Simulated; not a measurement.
Turn this script for the Python package of the program (0.2.0) into the input file that the command-line program reads.

`run_deck.py`:
```python
"""Single point of NaCuO through the engine session."""

from collections import Counter

import dft as az
import numpy as np


def main() -> None:
    settings = {
        "crystal": {
            "lattice": [
                [-4.4305, 4.4305, 2.333],
                [4.4305, -4.4305, 2.333],
                [4.4305, 4.4305, -2.333],
            ],
            "atoms": [
                {"symbol": "Na", "position": [0.1736, 0.5, 0.6736]},
                {"symbol": "Na", "position": [0.5, 0.8264, 0.3264]},
                {"symbol": "Na", "position": [0.8264, 0.5, 0.3264]},
                {"symbol": "Na", "position": [0.5, 0.1736, 0.6736]},
                {"symbol": "Cu", "position": [0.1483, 0.1483, 0.2966]},
                {"symbol": "Cu", "position": [0.1483, 0.8517, 0.0]},
                {"symbol": "Cu", "position": [0.8517, 0.8517, 0.7034]},
                {"symbol": "Cu", "position": [0.8517, 0.1483, 0.0]},
                {"symbol": "O", "position": [0.0, 0.2917, 0.2917]},
                {"symbol": "O", "position": [0.2917, 0.0, 0.2917]},
                {"symbol": "O", "position": [0.0, 0.7083, 0.7083]},
                {"symbol": "O", "position": [0.7083, 0.0, 0.7083]},
            ],
        },
        "kpoints": {"mp_grid": {"grid": [4, 4, 4]}},
        "hamiltonian": {"xc": "pbesol"},
        "scf": {"occupations": {"method": "fixed"}},
        "basis": {"ecutwfc": "31 Ry"},
        "output": {"forces": True, "stress": True},
    }

    done = az.Session.from_dict(settings).plan().execute()
    summary = done.report

    print("%-22s %14.5f eV" % ("F = E - TS", summary["free_energy_ev"]))
    print("%-22s %14.5f eV" % ("E", summary["internal_energy_ev"]))
    print("%-22s %14.5f eV" % ("Harris-Foulkes", summary["harris_foulkes_ev"]))
    print("%-22s %14.5f eV" % ("Fermi level", summary["fermi_energy_ev"]))

    # forces in eV per angstrom
    print("forces (eV/A)")
    for site, force in zip(done.lattice.sites, summary["forces_ev_ang"]):
        print(f"  {site.symbol:2s} {force[0]:9.4f} {force[1]:9.4f} {force[2]:9.4f}")

    # the stress is positive in compression
    print("pressure by term (GPa)")
    for term, tensor in summary["stress_terms_gpa"].items():
        if np.any(tensor):
            print(f"  {term:28s} {np.trace(np.array(tensor)) / 3:12.3f}")
    print(f"  {'total':28s} {np.trace(np.array(summary['stress_gpa'])) / 3:12.3f}")

    told = Counter((n["data"]["severity"], n["data"]["kind"]) for n in done.notices if n["event"] == "notice")
    for (severity, kind), count in sorted(told.items()):
        print(f"{severity:8s} {kind} x{count}")

    print("energy terms (eV)")
    for term, value in summary["components"].items():
        if abs(value) > 1e-9:
            print(f"  {term:26s} {value:16.5f}")


if __name__ == "__main__":
    main()
```

Output of `python run_deck.py`:
```text
F = E - TS               -34503.41975 eV
E                        -34503.41975 eV
Harris-Foulkes           -34503.41975 eV
Fermi level                   6.02998 eV
forces (eV/A)
  Na   -0.0000    0.0259   -0.0000
  Na   -0.0259    0.0000    0.0000
  Na    0.0000   -0.0259    0.0000
  Na    0.0259    0.0000   -0.0000
  Cu   -0.0681   -0.0681   -0.0000
  Cu    0.0681   -0.0681   -0.0000
  Cu    0.0681    0.0681   -0.0000
  Cu   -0.0681    0.0681    0.0000
  O    -0.0109    0.0000    0.0000
  O    -0.0000   -0.0109   -0.0000
  O     0.0109    0.0000   -0.0000
  O     0.0000    0.0109   -0.0000
pressure by term (GPa)
  kinetic                          1386.481
  hartree                          3636.697
  ewald                           -3866.470
  local_pseudopotential           -1118.880
  nonlocal_pseudopotential         -452.467
  augmentation                      629.699
  nlcc                              -10.287
  xc                               -206.494
  augmentation_tail                  -0.009
  scf_correction                      0.002
  pulay_correction                    0.294
  total                              -1.435
audit    band_cg_iterations x1
audit    preconditioner_resolved x1
energy terms (eV)
  e_band                          -2971.17409
  e_kinetic                        2377.79741
  e_local                        -29399.58365
  e_nonlocal                       2234.40652
  e_hartree                       12473.78166
  e_xc                             -796.58596
  e_vxc                           -1028.11646
  e_paw                           -8132.53159
  e_vpaw                          -2103.28228
  e_augmentation_tail                 0.01028
  e_ewald                        -13261.89916
  e_core_change                       1.18474
```

`input.yaml`:
```yaml
crystal:
  lattice:
    - [-4.4305, 4.4305, 2.333]
    - [4.4305, -4.4305, 2.333]
    - [4.4305, 4.4305, -2.333]
  atoms:
    - { symbol: Na, position: [0.1736, 0.5, 0.6736] }
    - { symbol: Na, position: [0.5, 0.8264, 0.3264] }
    - { symbol: Na, position: [0.8264, 0.5, 0.3264] }
    - { symbol: Na, position: [0.5, 0.1736, 0.6736] }
    - { symbol: Cu, position: [0.1483, 0.1483, 0.2966] }
    - { symbol: Cu, position: [0.1483, 0.8517, 0.0] }
    - { symbol: Cu, position: [0.8517, 0.8517, 0.7034] }
    - { symbol: Cu, position: [0.8517, 0.1483, 0.0] }
    - { symbol: O, position: [0.0, 0.2917, 0.2917] }
    - { symbol: O, position: [0.2917, 0.0, 0.2917] }
    - { symbol: O, position: [0.0, 0.7083, 0.7083] }
    - { symbol: O, position: [0.7083, 0.0, 0.7083] }
kpoints:
  mp_grid: { grid: [4, 4, 4] }
hamiltonian:
  xc: pbesol
scf:
  occupations: { method: fixed }
basis:
  ecutwfc: "31 Ry"
output:
  forces: true
  stress: true
```

On the command line:
```console
$ dft run input.yaml --threads 1 --pin off --max-ram 3072MiB --backend cpu --events-out ev --progress --plain --runs-dir out
Engine: dft, x86_64-unknown-linux-gnu
Pseudopotentials: kind: paw
Pseudopotential: Na, paw, valence charge 9, recommended cutoff 420 eV (normal), Na.paw
Pseudopotential: Cu, paw, valence charge 19, recommended cutoff 420 eV (normal), Cu.paw
Pseudopotential: O, paw, valence charge 6, recommended cutoff 420 eV (normal), O.paw
Functional definition: PBEsol
  exchange = pbesol_x
  correlation = pbesol_c
Crystal: 12 atoms, lattice volume = 183.181 Å³
Basis set: ecut = 421.77648681281397 eV, 3611 PW (Γ), exchange–correlation on 90×90×90 points (8 copies of the dense FFT grid, shifted against one another)
Bands: 82, of which v1, the nominal top of the filled ones, is band 68 counted from 1 (67 counted from 0)
Symmetry: 16 space group operations
Space group: I4/mmm (ITA 139), of the structure as read, at distance tolerance 5.7e-5 Å
k-points: 13 of 64
Non-local potential: Na, projectors of the file, l = 0: 3, l = 1: 2, l = 2: 1
Non-local potential: Cu, projectors of the file, l = 0: 3, l = 1: 2, l = 2: 3, l = 3: 1
Non-local potential: O, projectors of the file, l = 0: 2, l = 1: 2, l = 2: 1
PAW form: soft (Blöchl's): semilocal exchange-correlation on the pseudo side does not see the compensation charge
PAW frozen core: Na, regenerated for the run's functional, and the local potential with it (the file was generated under x = pbe(κ = 0.804, μ = 0.2195149727645171), c = pbe(β = 0.06672455060314922))
PAW frozen core: Cu, regenerated for the run's functional, and the local potential with it (the file was generated under x = pbe(κ = 0.804, μ = 0.2195149727645171), c = pbe(β = 0.06672455060314922))
PAW frozen core: O, regenerated for the run's functional, and the local potential with it (the file was generated under x = pbe(κ = 0.804, μ = 0.2195149727645171), c = pbe(β = 0.06672455060314922))
PAW one-centre angular grid: Na, 110 points (default); XC on 64 Gauss nodes
PAW one-centre angular grid: Cu, 590 points (default); XC on 64 Gauss nodes
PAW one-centre angular grid: O, 110 points (default); XC on 64 Gauss nodes
Initial density: superposition of atomic densities (neutral atoms: chi_scale 0, normalization atom), corrected by the library's trained network
Initial wavefunctions: pseudopotential atomic-orbital guess
Functional: x = pbesol(κ = 0.804, μ = 0.12345679012345678), c = pbesol(β = 0.046)
SCF iter   1: F=—  HF=-34503.479533 eV  |F-HF|=—  |Δ(HF+E_count)|=         —  Δρ=1.35e-2  dr2=2.48e-1  ethr=1.77e-3  ⟨swp⟩=4.8  Hψ=3295  notcnv=0  defer=153
preconditioner: auto → Resta (q_TF=auto, 2.596 Å⁻¹)  ε∞=4.5  [insulator: Δε(μ)=1.061 eV  Ē_g=14.459 eV  n_scr=52 (ndim 8)  ℏωp=26.9 eV  f_vac=0.165  ε∞_Penn≈4.5]
SCF iter   2: F=—  HF=-34503.435413 eV  |F-HF|=—  |Δ(HF+E_count)|=   4.41e-2  Δρ=7.45e-3  dr2=5.62e-2  ethr=1.83e-4  ⟨swp⟩=2.0  Hψ=1680  notcnv=0  defer=153
SCF iter   3: F=—  HF=-34503.421706 eV  |F-HF|=—  |Δ(HF+E_count)|=   1.37e-2  Δρ=3.22e-3  dr2=1.16e-2  ethr=4.13e-5  ⟨swp⟩=2.0  Hψ=1826  notcnv=0  defer=153
SCF iter   4: F=—  HF=-34503.419783 eV  |F-HF|=—  |Δ(HF+E_count)|=   1.92e-3  Δρ=8.96e-4  dr2=9.11e-4  ethr=8.55e-6  ⟨swp⟩=2.0  Hψ=1250  notcnv=0  defer=154
SCF iter   5: F=—  HF=-34503.419832 eV  |F-HF|=—  |Δ(HF+E_count)|=   4.94e-5  Δρ=1.78e-4  dr2=3.46e-5  ethr=6.70e-7  ⟨swp⟩=2.0  Hψ=1223  notcnv=0  defer=103
SCF iter   6: F=—  HF=-34503.419751 eV  |F-HF|=—  |Δ(HF+E_count)|=   8.12e-5  Δρ=1.12e-4  dr2=1.35e-5  ethr=2.54e-8  ⟨swp⟩=2.0  Hψ=1644  notcnv=0  defer=97
SCF iter   7: F=—  HF=-34503.419751 eV  |F-HF|=—  |Δ(HF+E_count)|=   1.12e-7  Δρ=1.88e-5  dr2=4.92e-7  ethr=9.93e-9  ⟨swp⟩=2.0  Hψ=1365  notcnv=0  defer=97
SCF iter   8: F=-34503.419751 eV  HF=-34503.419751 eV  |F-HF|=1.58e-8  |Δ(HF+E_count)|=   1.38e-7  Δρ=5.54e-6  dr2=4.96e-8  ethr=1.35e-10  ⟨swp⟩=4.0  Hψ=3399  notcnv=0
SCF 1 converged in 8 iterations: F = -34503.419751 eV  dr2 = 4.96e-8
  greatest PAW one-centre occupation: 1.000 electrons in one spin orbital (limit 2), on the Cu atom at site 7 (counted from 0), in its partial waves of l = 0
SCF converged after 8 iterations
Free energy (F): -34503.419751 eV
Harris-Foulkes:  -34503.419751 eV  (|F-HF|=1.58e-8)
Internal energy: -34503.419751 eV  (E = F + TS)
E sigma→0 (E₀):  -34503.419751 eV
Fermi energy:    6.029976 eV
--- Per-component energies (eV) ---
  E_band       = -2971.174086
  E_kinetic    = 2377.797406
  E_local      = -29399.583661  (includes V_loc(G=0)·N_el)
  E_nonlocal   = 2234.406520
  E_hartree    = 12473.781669
  E_xc         = -796.585962
  E_vxc        = -1028.116462  (∫ρ·V_xc dr)
  E_paw        = -8132.531587  (= ΣΔE_a)
  E_vpaw       = -2103.282273  (= ΣTr[D̂ρ^β])
  E_aug_tail   = 0.010285  (compensation charges beyond the density's cutoff)
  E_ewald      = -13261.899157
  E_core_change = 1.184735  (= ΣΔE_core)
  E_smearing   = -0.000000  (= −TS)
  E_closure    = -0.000000  (closes the sum)
  Σ components = -34503.419751   (vs F -34503.419751, Δ=0.00e0)
--- Forces (eV/Å), atoms counted from 1 ---
  atom   1  Na    -0.00000000     0.02594904    -0.00000000
  atom   2  Na    -0.02594904    -0.00000000     0.00000000
  atom   3  Na     0.00000000    -0.02594904     0.00000000
  atom   4  Na     0.02594904     0.00000000    -0.00000000
  atom   5  Cu    -0.06813700    -0.06813700     0.00000000
  atom   6  Cu     0.06813700    -0.06813700    -0.00000000
  atom   7  Cu     0.06813700     0.06813700    -0.00000000
  atom   8  Cu    -0.06813700     0.06813700     0.00000000
  atom   9  O     -0.01091231    -0.00000000     0.00000000
  atom  10  O     -0.00000000    -0.01091231    -0.00000000
  atom  11  O      0.01091231    -0.00000000    -0.00000000
  atom  12  O      0.00000000     0.01091231     0.00000000
  max |Σ_I F_I| component: 5.20e-17 eV/Å
--- Stress (GPa, compression-positive) ---
       -2.021600       0.000000       0.000000
        0.000000      -2.021600      -0.000000
        0.000000      -0.000000      -0.261781
  P = ⅓ Tr σ = -1.4350 GPa (-14.350 kbar)
```

Caveats:
- Absolute energies stand on the zero of these potentials, so only differences at equal settings mean something. A total without «per atom» is that of the cell as typed.
- No spin polarisation was allowed.
- The energy terms are those on the plane-wave grid, with the one-centre PAW part apart; e_band, e_vxc and e_vpaw aren't summands of the total.
- The Fermi level of a run with fixed occupations marks the highest occupied state on its mesh, not mid-gap.
- The zero of the levels is a convention of the potentials, so an absolute Fermi energy is no work function.
- Pressure is positive in compression.
- Without a Hubbard U or exact exchange, semilocal functionals often make such 3d compounds metallic or too weakly gapped.
- The structure is a deposited one; some such entries were measured under pressure or heat, so a shift against it needn't be the functional's error alone.
- Levels are Kohn-Sham eigenvalues on this mesh.
- The whole script took 12 s on 1 thread of Intel(R) Xeon(R) Platinum 8259CL CPU @ 2.50GHz (Skylake/Cascade Lake) (shared host), peak memory 0.6 GiB.

(Lines on the test bed's own set-up are left out of the output.)
